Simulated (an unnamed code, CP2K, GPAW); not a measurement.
## One calculation of TlS, 3 ways

```
Tl S
1.0
     3.59564    0.00000    0.00000
     0.00000    3.59564    0.00000
     0.00000    0.00000    3.59564
Tl S
1 1
Direct
  0.50000 0.50000 0.50000
  0.00000 0.00000 0.00000
```

The cell comes from a database or a generator and needn't be the stable form of this composition.

Alike in all runs: task single point; functional LDA; k mesh 7 × 7 × 7; occupations gaussian, width 0.1 eV; no spin polarisation; no spin-orbit coupling. LDA stands for any of its common fits. Pressure is positive in compression and, in plane waves, holds the error of the finite cutoff.

```tsv
program and potentials	plane-wave cutoff (eV)	notes	pressure (GPa)
CP2K, GTH_POTENTIALS Tl GTH-PADE-q13, S GTH-PADE-q6; TZVP-MOLOPT-PBE-GTH basis	-	atomic basis	-4.93
unnamed code, all-electron LAPW, scalar-relativistic	-	-	-5.26
GPAW, the program's PAW data sets (release 1.2.1) made for this functional	600	-	-5.55
```

The pressure spans -5.55 (GPAW, the program's PAW data sets (release 1.2.1) made for this functional) to -4.93 GPa (CP2K, GTH_POTENTIALS Tl GTH-PADE-q13, S GTH-PADE-q6; TZVP-MOLOPT-PBE-GTH basis), with all-electron results at -5.26. Rows in atomic bases carry the error of their basis and grid, which can be large.

Differences between rows come from potentials, basis sets and numerical settings, since the functional is the same but for its coding. Runs on potential files found faulty are left out.

Wall times with 2 atoms in the input: LDA single point in the unnamed code, 7.9 s on one thread of Intel Xeon at 2.7 GHz. The hosts were shared, and the unnamed code was a development build.
